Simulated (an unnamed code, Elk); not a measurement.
Band structure of YRh

```
Y Rh
1.0
     3.40700    0.00000    0.00000
     0.00000    3.40700    0.00000
     0.00000    0.00000    3.40700
Y Rh
1 1
Direct
  0.50000 0.50000 0.50000
  0.00000 0.00000 0.00000
```

Atoms are numbered in the order listed.

The cell is COD entry 2310893, as deposited and not checked against the literature; nothing was relaxed.

Level of theory: Elk 11.2.3 with local patches, DFT, PBE, all-electron APW+lo, Dirac cores, scalar-relativistic bands.

Settings: a Γ-centred 9×9×9 k mesh, Fermi–Dirac smearing of 0.0272 eV, R·Kmax = 8 on the mean sphere radius, lmax = 10, no spin polarisation; the unnamed code's LAPW agrees with Elk's plain run of this crystal in finding no gap (where the two part, Elk's levels and gaps are left out).

Points in fractions of the reciprocal vectors of this cell: Γ (0, 0, 0), X (0, 0.5, 0), M (0.5, 0.5, 0), R (0.5, 0.5, 0.5). The path joins them by straight lines in the order Γ–X–M–Γ–R–X–R–M; legs that retrace an earlier one aren't tabulated. Energies are in eV from the Fermi level.

Q: List the levels at X between -8 and 6 eV.

A: -3.07, -2.90, -2.47, -1.82 (×2), -1.34, 0.39, 0.43, 2.34 (×2), 5.10.

Q: List the levels at M between -8 and 6 eV.

A: -4.09, -3.78, -2.64 (×2), -0.68, 0.23, 1.78 (×2), 2.89, 5.39 (×2).

Q: List the levels at R between -8 and 6 eV.

A: -2.44 (×3), -1.03 (×3), -0.64 (×2), 5.04.

Q: What is the band gap?

A: None at this level of theory (metallic, semimetallic, or a small gap that the functional closes).

Wall time of the runs with 2 atoms in the input: unnamed code, 20 s on one thread of Arm Neoverse V2. Some hosts were shared, so the times are rough. The unnamed code was a development build.
